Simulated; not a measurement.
# A series in volume per atom on ZnAg

Results calculated with an electronic-structure code, not measured. Periodic Kohn-Sham DFT of a crystal at fixed atoms; pressure and stress are positive in compression; the energy is the free energy less that of spherical unpolarised free atoms; site moments are those in the method's own spheres, positive along +z.

Cell of the first row (space group Pm-3m, No. 221):
```
cell vectors (Å)
   3.0921     0.0000     0.0000
   0.0000     3.0921     0.0000
   0.0000     0.0000     3.0921
atoms (fractions of the cell vectors)
Zn  0.50000  0.50000  0.50000
Ag  0.00000  0.00000  0.00000
```

Settings of every row: method frozen-core PAW; functional PBE; relativity scalar; k mesh 10x10x10; filling fermi-dirac; smearing width 0.03 eV; wave cutoff 420 eV; paw set soft_2.

Atom start moment: 0 on all atoms.

| row | volume per atom (Å³) | pressure (GPa) |
| --- | --- | --- |
| 1 | 14.782 | 10.225 |
| 2 | 15.246 | 6.061 |
| 3 | 15.717 | 2.546 |
| 4 | 16.189 | -0.357 |
| 5 | 16.66 | ? |

Question: what pressure should row 5 give?

Worked fit of pressure. Take u = (V_r/V)^(2/3) − 1 with V_r = 15.482 Å³ an atom, which is twice the finite (Eulerian) strain; such expansions in the strain, on which the Birch-Murnaghan equation of state is built, carry the rest volume and the bulk modulus. The shown rows have u = 0.03133, 0.01029, -0.00999, -0.02933. Least squares give pressure = 4.2167 + 173.254 × u + 590.76 × u² GPa; a straight line predicts inner rows, each left out in turn, worse (root mean square 0.34 against 0.0024 GPa). The rows lie off it by 0.000, -0.001, 0.001, 0.000. The pressure vanishes at u = -0.0268, or V = 16.13 Å³ an atom, and there the bulk modulus at fixed shape and fractions is B = −V dP/dV = (2/3)(1 + u) dP/du = 91.9 GPa. The withheld row has u = -0.04771, so the fit gives 4.2167 + 173.254 × (-0.04771) + 590.76 × (-0.04771)² = -2.705 GPa.

The calculation gave -2.744 GPa. The fit lies 0.039 GPa (1.4 % of the value, 0.3 % of the column's range) above it; its largest miss of a shown row is 0.001 GPa. This row lies beyond the range of the fit.

Timing: 5 timed runs behind this (inputs of 2 atoms) took 2.3 to 13 s of wall time each (median 2.5 s), on one thread (processor not recorded). The program was a development build.
